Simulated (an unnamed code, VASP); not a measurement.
**One calculation of TiAl3, two programs**

```
CELL_PARAMETERS angstrom
-3.97973 3.97973 3.97973
3.97973 -3.97973 3.97973
3.97973 3.97973 -3.97973
ATOMIC_POSITIONS crystal
Ti 0.50000 0.50000 0.00000
Ti 0.00000 0.00000 0.00000
Ti 0.00000 0.50000 0.50000
Ti 0.50000 0.00000 0.50000
Al 0.25000 0.25000 0.50000
Al 0.75000 0.75000 0.50000
Al 0.75000 0.25000 0.00000
Al 0.25000 0.75000 0.00000
Al 0.25000 0.50000 0.25000
Al 0.75000 0.00000 0.25000
Al 0.75000 0.50000 0.75000
Al 0.25000 0.00000 0.75000
Al 0.50000 0.25000 0.25000
Al 0.00000 0.75000 0.25000
Al 0.00000 0.25000 0.75000
Al 0.50000 0.75000 0.75000
```

Alike in both runs: task single point; functional PBE; k mesh 1 × 1 × 1; occupations gaussian, width 0.1 eV; no spin polarisation.

|  | VASP | unnamed code |
| --- | --- | --- |
| version | VASP 6.6.1 | unnamed code |
| potentials or method | VASP PAW PBE potentials, release 64 (Ti_sv, Al) | scalar-relativistic, plane waves, PAW |
| plane-wave cutoff (eV) | 520 | 420 |
| valence electrons in the cell | 84 | 84 |

```tsv
	VASP	unnamed code	unnamed code less VASP
pressure (GPa)	2.8	2.7	-0.03
```

Caveats: the k mesh is coarse (spacing up to 1.12 Å⁻¹), so the values aren't converged.

Cost of the runs:

- unnamed code: 0.4 s of wall time on 4 threads of an AMD EPYC 9R45 (Zen 5), started by `dft run input.yaml --threads 4 --pin off --max-ram 10240MiB --backend cpu --events-out ev --progress --plain --runs-dir out`.

Each time is that of a single run on a host shared with other jobs, which can slow it. A run may also have computed things that aren't shown. The unnamed code was a development build.
